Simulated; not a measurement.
# BaZrS3: GW levels

Aim: for BaZrS3, 3 runs in a chain (GW levels).

Computed with an electronic-structure code (G0W0 on PBEsol, scalar-relativistic, plane waves, PAW, and further levels as typed in the inputs, unless a step's input says otherwise).

**The experiment to reproduce.**

**Q: Which phase is meant, and what is its cell?**

A: The phase is the orthorhombic distorted perovskite of GdFeO$_3$ type, space group $Pnma$. Single-crystal X-ray diffraction at 100 K on a flux-grown crystal gives $a = 7.056 \pm 0.003$ Å, $b = 9.962 \pm 0.004$ Å and $c = 6.996 \pm 0.003$ Å, with a volume of $491.8 \pm 0.3$ Å$^3$ for four formula units [2]. Rietveld refinement of powder data gives $a = 7.061$ Å and $b = 9.977$ Å [1], longer by 0.005 and 0.015 Å. A relaxed film on LaAlO$_3$ has a pseudo-cubic constant of $4.996 \pm 0.004$ Å, where the error bar represents the variation of composition through the film [3]. This constant comes from the (202) reflection and is not one of the orthorhombic axes.

**Q: How distorted is the Zr–S framework?**

A: The octahedra are nearly regular but clearly tilted. In the crystal at 100 K the three pairs of Zr–S bonds measure 2.528 Å along [010], and 2.532 and 2.539 Å in the plane across it [2]. The Zr–S–Zr angles are $160.236^\circ$ along [010] and $156.905^\circ$ in that plane [2]. Zr K-edge EXAFS on powder gives a mean Zr–S distance of about 2.54 Å [4], in agreement with the crystal. The Zr–Zr distance of 4.84 Å from the same EXAFS analysis [4] is doubtful, since it falls more than 0.1 Å short of half the $b$ axis, which is the Zr–Zr spacing along [010].

**Q: What is the band gap?**

A: Absorption edges lie between 1.82 and 1.9 eV among these values, all of them from films:

- 1.82 eV from a Tauc plot, for a sulfurized polycrystalline film on sapphire [5];
- about 1.9 eV at room temperature from a Tauc plot, for a polycrystalline film on quartz with possible oxygen impurities, the gap being identified as direct [6];
- $1.9 \pm 0.1$ eV from photoconductivity, for an epitaxial film on LaAlO$_3$ [7].

Photoluminescence from the film on sapphire peaks at 1.81 eV at room temperature, with a width of about 200 meV [5]. For the film on quartz, the emission energy extrapolates to about 1.95 eV at 0 K; it falls by about 0.1 eV on warming, which the source attributes to electron–phonon coupling [6]. The extrapolated value is thus the closer one to a calculation without thermal motion, although it describes an emission peak.

**Q: Where do the valence band and core levels lie?**

A: Hard X-ray photoemission from a sputtered film places the valence band maximum 0.7 eV below the Fermi level, by linear extrapolation of the edge [4]. On the same scale, the perovskite components of S 2p$_{3/2}$ and Zr 3p$_{3/2}$ lie at 161.15 and 332.62 eV, and Ba 3d$_{5/2}$ at 780.50 eV [4]. For powder measured with Al K$\alpha$ radiation, the Ba level appears about 0.6 eV deeper [4]. The Ba 3d spin–orbit splitting is about 15.3 eV [4].

Sources

[1] "Band-Gap Control via Structural and Chemical Tuning of Transition Metal Perovskite Chalcogenides" (2018, arXiv:1804.09362)
[2] "Crystal growth and structural analysis of perovskite chalcogenide BaZrS$_3$ and Ruddlesden-Popper phase Ba$_3$Zr$_2$S$_7$" (2019, arXiv:1904.11523)
[3] "A new semiconducting perovskite alloy system made possible by gas-source molecular beam epitaxy" (2022, arXiv:2211.10787)
[4] "Electronic Structure and Surface Chemistry of BaZrS3 Perovskite Powder and Sputtered Thin Film" (2024, doi:10.1021/acsami.4c06758)
[5] "Fabrication of BaZrS3 chalcogenide perovskite thin films for optoelectronics" (2019, arXiv:1910.04978)
[6] "Ferroelectric Polarization in Antiferroelectric Chalcogenide Perovskite BaZrS3 Thin Film" (2020, arXiv:2004.13678)
[7] "A Processing Route to Chalcogenide Perovskites Alloys with Tunable Band Gap via Anion Exchange" (2024, arXiv:2403.09016)

Compared below:

From “Band-Gap Control via Structural and Chemical Tuning of Transition Metal Perovskite Chalcogenides”, 2018, arxiv:1804.09362, for a ceramic of BaZrS3 at 300 K: band gap 1.81 eV (optical).

The results are compared with them further down.

### 1 The starting structure

It takes space group Pnma (No. 62, orthorhombic). The conventional cell has a = 7.061 Å, b = 9.977 Å, c = 7.014 Å, α = 90.00°, β = 90.00°, γ = 90.00°. Ba (site symmetry m) has 8 S at 3.15 to 3.42 Å as nearest neighbours. Zr (site symmetry -1) has 6 S at 2.54 to 2.55 Å as nearest neighbours. S (site symmetry m) is surrounded by 2 Zr at 2.54 Å and 2 Ba at 3.15 to 3.18 Å. S (site symmetry 1) is surrounded by 2 Zr at 2.54 to 2.55 Å and 3 Ba at 3.16 to 3.42 Å.

Coordinates:

```
CELL_PARAMETERS angstrom
7.06100 0.00000 0.00000
0.00000 9.97700 0.00000
0.00000 0.00000 7.01400
ATOMIC_POSITIONS crystal
Ba 0.05004 0.25000 0.01030
Ba 0.44996 0.75000 0.51030
Ba 0.55004 0.25000 0.48970
Ba 0.94996 0.75000 0.98970
Zr 0.00000 0.00000 0.50000
Zr 0.50000 0.00000 0.00000
Zr 0.50000 0.50000 0.00000
Zr 0.00000 0.50000 0.50000
S 0.99417 0.25000 0.56481
S 0.50583 0.75000 0.06481
S 0.49417 0.25000 0.93519
S 0.00583 0.75000 0.43519
S 0.21001 0.96601 0.78947
S 0.28999 0.03399 0.28947
S 0.71001 0.53399 0.71053
S 0.78999 0.46601 0.21053
S 0.78999 0.03399 0.21053
S 0.71001 0.96601 0.71053
S 0.28999 0.46601 0.28947
S 0.21001 0.53399 0.78947
```

### 2 GW levels: BaZrS3, no spin

File input.yaml:

```yaml
crystal:
  lattice:
    - [7.061, 0.0, 0.0]
    - [0.0, 9.977, 0.0]
    - [0.0, 0.0, 7.014]
  atoms:
    - { symbol: Ba, position: [0.050042, 0.25, 0.010299] }
    - { symbol: Ba, position: [0.449958, 0.75, 0.510299] }
    - { symbol: Ba, position: [0.550042, 0.25, 0.489701] }
    - { symbol: Ba, position: [0.949958, 0.75, 0.989701] }
    - { symbol: Zr, position: [0.0, 0.0, 0.5] }
    - { symbol: Zr, position: [0.5, 0.0, 0.0] }
    - { symbol: Zr, position: [0.5, 0.5, 0.0] }
    - { symbol: Zr, position: [0.0, 0.5, 0.5] }
    - { symbol: S, position: [0.994168, 0.25, 0.564808] }
    - { symbol: S, position: [0.505832, 0.75, 0.064808] }
    - { symbol: S, position: [0.494168, 0.25, 0.935192] }
    - { symbol: S, position: [0.005832, 0.75, 0.435192] }
    - { symbol: S, position: [0.210012, 0.966006, 0.789467] }
    - { symbol: S, position: [0.289988, 0.033994, 0.289467] }
    - { symbol: S, position: [0.710012, 0.533994, 0.710533] }
    - { symbol: S, position: [0.789988, 0.466006, 0.210533] }
    - { symbol: S, position: [0.789988, 0.033994, 0.210533] }
    - { symbol: S, position: [0.710012, 0.966006, 0.710533] }
    - { symbol: S, position: [0.289988, 0.466006, 0.289467] }
    - { symbol: S, position: [0.210012, 0.533994, 0.789467] }
scf:
  occupations: { method: fixed }
output:
  eigenvalues: true
hamiltonian:
  xc: pbesol
gw:
  n_empty_bands: 700
  ecut_chi: 180
  qp_bands: [v2, c2]
  qp_kpoints: [[0, 0, 0]]
kpoints:
  mp_grid: { grid: [2, 2, 2] }
```

Started as:

```
> dft run input.yaml --threads 8 --pin off --max-ram 32768MiB --backend cpu --events-out ev --progress --plain --runs-dir out
```

The program printed (excerpt; [...] marks lines left out):

```text
Warning: RAYON_NUM_THREADS=8 ignored (pool sized by the plan → 8); use --threads N
[...]
Pseudopotentials: kind: paw
Pseudopotential: Ba, paw, valence charge 10, recommended cutoff 420 eV (normal), Ba.paw
Pseudopotential: Zr, paw, valence charge 12, recommended cutoff 420 eV (normal), Zr.paw
Pseudopotential: S, paw, valence charge 6, recommended cutoff 420 eV (normal), S.paw
Functional definition: PBEsol
[...]
Crystal: 20 atoms, lattice volume = 494.119 Å³
Basis set: ecut = 420 eV, 9721 PW (Γ)
Bands: 100, of which v1, the nominal top of the filled ones, is band 80 counted from 1 (79 counted from 0)
Symmetry: 8 space group operations
Space group: Pnma (ITA 62), of the structure as read, at distance tolerance 7.9e-5 Å
k-points: 8
[...]
SCF iter   1: F=—  HF=-50621.380413 eV  |F-HF|=—  |Δ(HF+E_count)|=         —  Δρ=4.57e-3  dr2=1.74e-1  ethr=1.77e-3  ⟨swp⟩=5.0  Hψ=2947  notcnv=0  defer=124
[...]
SCF iter   7: F=-50621.340784 eV  HF=-50621.340784 eV  |F-HF|=1.66e-8  |Δ(HF+E_count)|=   1.08e-7  Δρ=2.20e-6  dr2=4.10e-8  ethr=6.25e-11  ⟨swp⟩=14.0  Hψ=4210  notcnv=0
[...]
NSCF: frozen V_eff on 8 k-points
G₀W₀ screening: q 1/8
G₀W₀ screening: q 2/8
G₀W₀ screening: q 3/8
G₀W₀ screening: q 4/8
G₀W₀ screening: q 5/8
G₀W₀ screening: q 6/8
G₀W₀ screening: q 7/8
G₀W₀ screening: q 8/8
G₀W₀ self-energy: k 1/1
SCF converged after 7 iterations
Free energy (F): -50621.340784 eV
[...]
E sigma→0 (E₀):  -50621.340784 eV
Fermi energy:    7.437595 eV
[...]
--- Band table (eV; the first three rows and the last of 8) ---
[...]
--- G₀W₀: ω_p = 21.1301 eV, 8 q-points, 700 empty bands' worth ---
  eigenvalues of the whole cell's RPA ε∞ on this k-mesh (on a slab, of 1 + 4πα/V) = 12.8502, 14.2488, 16.2960; static W/v taken at q = 0 is 0.067504
  GN-PPA: 16507746/59009469 pairs with Re ω̃² < 0 across q-mesh
    ik  band        ε_KS         Σx   Σc(E_QP)       V_xc       Z   E_QP_lin       E_QP  E_QP is
     0    79      7.3858   -18.1278     2.1732   -15.7134  0.7644     7.1442     7.1446  root
     0    80      7.4376   -18.2598     2.2653   -15.7445  0.7633     7.1871     7.1876  root
     0    81      8.3225    -9.5263    -4.2051   -14.4098  0.7802     9.0029     9.0009  root
     0    82      8.4033   -10.0750    -4.0499   -14.7750  0.7759     9.0553     9.0534  root
```

Run time: 8.6 min. Hardware: 8 threads of Intel Xeon Platinum 8488C (Sapphire Rapids), shared host; peak memory 11 GiB.

Among the states corrected, the gap goes from 0.88 eV (Kohn–Sham) to 1.81 eV (quasiparticle); Z lies between 0.76 and 0.78.

### 3 GW levels: mesh 3×2×3

Edit input.yaml of step 2 so:

```diff
@@ -33,4 +33,4 @@
 gw:
-  n_empty_bands: 700
-  ecut_chi: 180
+  n_empty_bands: 300
+  ecut_chi: 120
   qp_bands: [v2, c2]
@@ -38,2 +38,2 @@
 kpoints:
-  mp_grid: { grid: [2, 2, 2] }
+  mp_grid: { grid: [3, 2, 3] }
```

Started as:

```
> dft run input.yaml --threads 8 --pin off --max-ram 32768MiB --backend cpu --events-out ev --progress --plain --runs-dir out
```

The program printed (excerpt; [...] marks lines left out):

```text
Warning: RAYON_NUM_THREADS=8 ignored (pool sized by the plan → 8); use --threads N
[...]
[... 5 set-up lines as earlier in the session ...]
[...]
Crystal: 20 atoms, lattice volume = 494.119 Å³
Basis set: ecut = 420 eV, 9721 PW (Γ)
Bands: 100, of which v1, the nominal top of the filled ones, is band 80 counted from 1 (79 counted from 0)
[... 2 set-up lines as earlier in the session ...]
k-points: 8 of 18
[...]
SCF iter   1: F=—  HF=-50621.656210 eV  |F-HF|=—  |Δ(HF+E_count)|=         —  Δρ=5.29e-3  dr2=2.52e-1  ethr=1.77e-3  ⟨swp⟩=5.0  Hψ=2913  notcnv=0  defer=138
[...]
NSCF: frozen V_eff on 1 k-points
NSCF: frozen V_eff on 1 k-points
NSCF: frozen V_eff on 1 k-points
NSCF: frozen V_eff on 1 k-points
NSCF: frozen V_eff on 1 k-points
SCF converged after 7 iterations
Free energy (F): -50621.599122 eV
[...]
E sigma→0 (E₀):  -50621.599122 eV
Fermi energy:    7.426173 eV
[...]
--- Band table (eV; the first three rows and the last of 8) ---
[...]
--- G₀W₀: ω_p = 21.1301 eV, 18 q-points, 300 empty bands' worth ---
  eigenvalues of the whole cell's RPA ε∞ on this k-mesh (on a slab, of 1 + 4πα/V) = 10.9796, 11.3522, 11.9113; static W/v taken at q = 0 is 0.087645
  GN-PPA: 10141938/38989205 pairs with Re ω̃² < 0 across q-mesh
    ik  band        ε_KS         Σx   Σc(E_QP)       V_xc       Z   E_QP_lin       E_QP  E_QP is
     0    79      7.3779   -18.0678     2.4245   -15.7205  0.7690     7.4550     7.4550  root
     0    80      7.4262   -18.1230     2.4573   -15.7445  0.7690     7.5049     7.5050  root
     0    81      8.3406    -9.5630    -3.7489   -14.3933  0.7866     9.4300     9.4220  root
     0    82      8.4181   -10.1925    -3.5156   -14.7559  0.7826     9.4729     9.4659  root
```

It took 2.8 min on 8 threads of Intel Xeon Platinum 8488C (Sapphire Rapids), shared host; peak memory 5.2 GiB.

Among the states corrected, the gap goes from 0.91 eV (Kohn–Sham) to 1.92 eV (quasiparticle); Z lies between 0.77 and 0.79.

(Continued in part 2 of 2.)
